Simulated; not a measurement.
# LiCaAlF6, one structure, two calculations

Cell: an entry of the Crystallography Open Database (COD) whose atoms were relaxed with PBE, the cell held.

```cif
data_LiCaAlF6
_symmetry_space_group_name_H-M 'P-31c'
_symmetry_Int_Tables_number 163
_cell_length_a 5.0080
_cell_length_b 5.0080
_cell_length_c 9.6420
_cell_angle_alpha 90.000
_cell_angle_beta 90.000
_cell_angle_gamma 120.000
loop_
_atom_site_label
_atom_site_type_symbol
_atom_site_symmetry_multiplicity
_atom_site_Wyckoff_symbol
_atom_site_fract_x
_atom_site_fract_y
_atom_site_fract_z
Li Li 2 c 0.3333 0.6667 0.2500
Ca Ca 2 b 0.0000 0.0000 0.0000
Al Al 2 d 0.6667 0.3333 0.2500
F F 12 i 0.3750 0.0275 0.1423
```

One atom of each set is listed.

First run. All values are calculated (DFT, PBE, plane waves and PAW, scalar-relativistic, 420 eV cutoff, Γ-centred 6×6×3 k-points, Fermi–Dirac smearing 0.02 eV), not measured.

| site | V_zz (10²¹ V/m²) | η |
| --- | --- | --- |
| Ca | -0.96 | 0.00 |
| Al | 0.085 | 0.00 |
| F | 6.33 | 0.47 |

Second run. The same atoms and settings, except that the functional is r2SCAN and the cutoff is 500 eV.

(1) Given the first result, estimate the second.

Answers

(1) 

| site | V_zz | η | change of V_zz |
| --- | --- | --- | --- |
| Ca | -0.98 | 0.00 | -0.02 |
| Al | 0.082 | 0.00 | 0.00 |
| F | 6.20 | 0.44 | -0.13 |

The largest change of V_zz is on F, from 6.33 to 6.20. In per cent, |V_zz| changes by +2 on Ca, -2 on F (all sites that start above 0.5). Sites with |V_zz| of 0.02 or less aren't listed.

For the second run: With these PAW files V_zz is typically within 2 to 3 % of all-electron values, but misses above 10 % occur on Al.

Timing: of two timed runs behind this (inputs of 18 atoms), the shorter took 48 s of wall time and the longer 53 s, on one thread of Arm Neoverse V2. Launch command: `dft run input.yaml --threads 1 --pin off --max-ram 2560MiB --backend cpu --events-out ev --progress --plain --runs-dir out`. The hosts were shared, so the times are rough. The program was a development build.
